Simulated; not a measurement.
Runs of the program on Na. The structure is hexagonal, space group P6_3/mmc (No. 194). The conventional cell has a = 3.700 Å, b = 3.700 Å, c = 12.537 Å, α = 90.00°, β = 90.00°, γ = 120.00°. Na (site symmetry -6m2) has 12 Na at 3.70 to 3.79 Å as nearest neighbours. Na (site symmetry -3m) is surrounded by 12 Na at 3.70 to 3.79 Å. This isn't the form of Na at room conditions, which is bcc.

| task | level | potentials or basis | cutoff (eV) | basis error allowed | pressure (GPa) | V0 of scaled cells (Å³/atom) | B0 (GPa) |
| --- | --- | --- | --- | --- | --- | --- | --- |
| band structure | PBEsol | all-electron LAPW, non-relativistic | 67 | 0.002 eV/atom | -0.1 | - | - |
| single point | PBEsol | all-electron LAPW, scalar-relativistic | 75 | 0.001 eV/atom | -0.1 | - | - |
| equation of state | r2SCAN | all-electron LAPW, scalar-relativistic | - | 0.002 eV/atom | - | (a) | 8 |
| band structure | PBEsol | all-electron LAPW, scalar-relativistic | 67 | 0.002 eV/atom | -0.1 | - | - |
| band structure | LDA | all-electron LAPW, scalar-relativistic | 67 | 0.002 eV/atom | -0.8 | - | - |
| band structure | r2SCAN | all-electron LAPW, scalar-relativistic | 67 | 0.002 eV/atom | 0.1 | - | - |
| equation of state | PBEsol | all-electron LAPW, scalar-relativistic | - | 0.001 eV/atom | - | 36.47 | 8 |
| band structure | PBEsol | all-electron PAW datasets made for the crystal | 160 | - | -0.1 | - | - |

Alike in all rows: no spin polarisation; cell as given; k mesh 8 × 8 × 3; smearing fermi-dirac 0.05 eV.

Fill in the values left out.

(a) 37.78.

Caveats: the cell was scaled at fixed shape and fractional positions, which overstates the stiffness of a crystal with free parameters, most of all of layers and chains (some runs).

Not every run made on this cell is shown here.

Wall times with 4 atoms in the input: PBEsol single point, 1.8 s; LDA band structure, 2.6 s; r2SCAN band structure, 3 s; PBEsol band structure (3 runs), 2.6 to 16 s each; r2SCAN equation of state, 11 s; PBEsol equation of state, 13 s. They ran on 2 threads of various Arm Neoverse and Intel Xeon processors. The times give a sense of scale, and aren't a controlled comparison. The hosts were shared, so the times are rough. The program was a development build.
